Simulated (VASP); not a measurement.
# ZrH (P4_2/mmc) in VASP: equation of state, part 2 of 2

VASP 6.6.1.

## (6) Equation of state, PBE, 13.53 Å³/atom (volume scaled by 1.04)

INCAR reads:

```
SYSTEM = ZrH
  ALGO = Normal
  EDIFF = 1E-7
  ENCUT = 520
  GGA = PE
  ISIF = 2
  ISMEAR = -1
  LASPH = .True.
  LCHARG = .False.
  LREAL = .False.
  LWAVE = .False.
  NBANDS = 21
  NELM = 60
  PREC = Accurate
  SIGMA = 0.05
```

KPOINTS reads:

```
k-points
0
Gamma
  8 8 6
  0 0 0
```

POSCAR reads:

```
ZrH
1.0
    3.2854649040      0.0000000000      0.0000000000
    0.0000000000      3.2854649040      0.0000000000
    0.0000000000      0.0000000000      5.0131127301
Zr H
2 2
Direct
    0.5000000000      0.0000000000      0.5000000000
    0.0000000000      0.5000000000      0.0000000000
    0.0000000000      0.0000000000      0.2500000000
    0.0000000000      0.0000000000      0.7500000000
```

Potentials or basis: VASP PAW PBE potentials, release 64 (Zr_sv, H).

On the command line:

```
$ cat potpaw_PBE.64/Zr_sv/POTCAR potpaw_PBE.64/H/POTCAR > POTCAR
$ mpirun -np 1 vasp_std > vasp.out
```

OUTCAR:

```text
SYSTEM = ZrH
   EDIFF = 1E-7
   ENCUT = 520
   GGA = PE
   ISIF = 2
   ISMEAR = -1
   LASPH = .True.
   LREAL = .False.
   NELM = 60
   PREC = Accurate

 ion  position               nearest neighbor table
   1  0.500  0.000  0.500-   3 2.07   4 2.07   3 2.07   4 2.07   2 3.42   2 3.42   2 3.42   2 3.42
                             2 3.42   2 3.42   2 3.42   2 3.42
   2  0.000  0.500  0.000-   3 2.07   4 2.07   3 2.07   4 2.07   1 3.42   1 3.42   1 3.42   1 3.42
                             1 3.42   1 3.42   1 3.42   1 3.42
   3  0.000  0.000  0.250-   1 2.07   2 2.07   2 2.07   1 2.07
   4  0.000  0.000  0.750-   1 2.07   2 2.07   2 2.07   1 2.07

[... 1190 lines left out ...]
  -------------------------------------------------------------------------------------
  Total       -1.2526388     -1.2526388     -0.9042984      0.0000000      0.0000000      0.0000000
  in kB      -37.0881631    -37.0881631    -26.7744900      0.0000000      0.0000000      0.0000000
  external PRESSURE =     -33.6502720 kB  Pullay stress =       0.0000000 kB

 VOLUME and BASIS-vectors are now :
 -----------------------------------------------------------------------------
  energy-cutoff  :      520.00
  volume of cell :       54.11
      direct lattice vectors                 reciprocal lattice vectors
     3.285464904  0.000000000  0.000000000     0.304370927  0.000000000  0.000000000
     0.000000000  3.285464904  0.000000000     0.000000000  0.304370927  0.000000000
     0.000000000  0.000000000  5.013112730     0.000000000  0.000000000  0.199476863

 POSITION                                       TOTAL-FORCE (eV/Angst)
 -----------------------------------------------------------------------------------
      1.64273      0.00000      2.50656         0.000000     -0.000000      0.000000
      0.00000      1.64273      0.00000         0.000000     -0.000000      0.000000
      0.00000      0.00000      1.25328        -0.000000     -0.000000     -0.000000
      0.00000      0.00000      3.75983        -0.000000      0.000000      0.000000
 -----------------------------------------------------------------------------------
    total drift:                                0.000000      0.000000     -0.000000

  FREE ENERGIE OF THE ION-ELECTRON SYSTEM (eV)
  ---------------------------------------------------
  free  energy   TOTEN  =       -25.5228893138 eV

  energy  without entropy=      -25.5041895994  energy(sigma->0) =      -25.51353946
```

OSZICAR:

```text
N       E                     dE             d eps       ncg     rms          rms(c)
DAV:   1     0.215032437387E+03    0.21503E+03   -0.13999E+04  2520   0.121E+03
DAV:   2    -0.105912678388E+02   -0.22562E+03   -0.22029E+03  2842   0.354E+02
DAV:   3    -0.271993058866E+02   -0.16608E+02   -0.16456E+02  4705   0.691E+01
DAV:   4    -0.276225126525E+02   -0.42321E+00   -0.42250E+00  3140   0.117E+01
DAV:   5    -0.276336357696E+02   -0.11123E-01   -0.11122E-01  3809   0.137E+00    0.181E+01
DAV:   6    -0.258254575008E+02    0.18082E+01   -0.26425E+00  2936   0.104E+01    0.671E+00
DAV:   7    -0.255116078241E+02    0.31385E+00   -0.14071E+00  3569   0.656E+00    0.117E+00
DAV:   8    -0.255226776332E+02   -0.11070E-01   -0.13502E-01  3273   0.205E+00    0.580E-01
DAV:   9    -0.255231762148E+02   -0.49858E-03   -0.86282E-03  3217   0.683E-01    0.124E-01
DAV:  10    -0.255228946864E+02    0.28153E-03   -0.55500E-04  3145   0.121E-01    0.492E-02
DAV:  11    -0.255228909389E+02    0.37475E-05   -0.48817E-05  3239   0.526E-02    0.496E-03
DAV:  12    -0.255228901935E+02    0.74542E-06   -0.23621E-06  3756   0.923E-03    0.254E-03
DAV:  13    -0.255228894490E+02    0.74448E-06   -0.20462E-07  2520   0.231E-03    0.181E-03
DAV:  14    -0.255228893199E+02    0.12911E-06   -0.35287E-08  1745   0.149E-03    0.304E-04
DAV:  15    -0.255228893138E+02    0.61473E-08   -0.39499E-09  1595   0.571E-04
   1 F= -.25522889E+02 E0= -.25513539E+02  d E =-.186997E-01
```

Run time: 33 s. Hardware: 1 thread of Intel Xeon Platinum 8488C (Sapphire Rapids), shared host; peak memory 0.19 GiB.

What came out:

```yaml
Free_energy: -25.5229 eV
Pressure: -3.4 GPa
Band_gap_on_the_k_mesh: none (metal or under the smearing width)
```

## (7) Equation of state, PBE, 13.79 Å³/atom (volume scaled by 1.06)

INCAR reads:

```
PREC     = Accurate       # precision mode
ENCUT    = 520            # plane-wave cutoff, eV
EDIFF    = 1E-7           # SCF threshold, eV
ISMEAR   = -1             # smearing method
SIGMA    = 0.05           # smearing width, eV
LREAL    = F              # projectors in reciprocal space
LASPH    = T              # aspherical terms in the spheres
NELM     = 80             # most SCF steps
ALGO     = Normal         # electronic algorithm
ISIF     = 2              # what is computed and relaxed
LWAVE    = F              # write WAVECAR
LCHARG   = F              # write CHGCAR
GGA      = PE             # functional
NBANDS   = 21             # bands
```

KPOINTS reads:

```
regular mesh
0
Gamma
  8 8 6
```

POSCAR reads:

```
ZrH
1.0
    3.3063919962      0.0000000000      0.0000000000
    0.0000000000      3.3063919962      0.0000000000
    0.0000000000      0.0000000000      5.0450442453
Zr H
2 2
Direct
    0.5000000000      0.0000000000      0.5000000000
    0.0000000000      0.5000000000      0.0000000000
    0.0000000000      0.0000000000      0.2500000000
    0.0000000000      0.0000000000      0.7500000000
```

On the command line:

```
$ cat potpaw_PBE.64/Zr_sv/POTCAR potpaw_PBE.64/H/POTCAR > POTCAR
$ mpirun -np 1 vasp_std > vasp.out
```

Wall time 54 s (1 thread of Intel Xeon Platinum 8488C (Sapphire Rapids), shared host); peak memory 0.21 GiB.

It converged, with:

```
Free energy            : -25.4958 eV
Pressure               : -5.2 GPa
Band gap on the k mesh : none (metal or under the smearing width)
```

## (8) Equation of state, PBE

Potentials or basis: VASP PAW PBE potentials, release 64 (Zr_sv, H).

This step only gathers the single runs of the series.

Results:

| Property | Result |
| --- | --- |
| Equilibrium volume | 13.13 Å³/atom |
| Bulk modulus at fixed shape and positions | 115 GPa |
| Pressure derivative of the bulk modulus | 3.8 |

Energy against volume, from the lowest point:
```csv
volume (Å³/atom),energy (meV/atom)
12.227,24.70
12.488,11.91
12.748,3.83
13.008,0.00
13.268,0.05
13.528,3.62
13.788,10.39
```

Caveat: the cell was scaled at fixed shape and fractional positions, which overstates the stiffness of a crystal with free parameters, most of all of layers and chains.
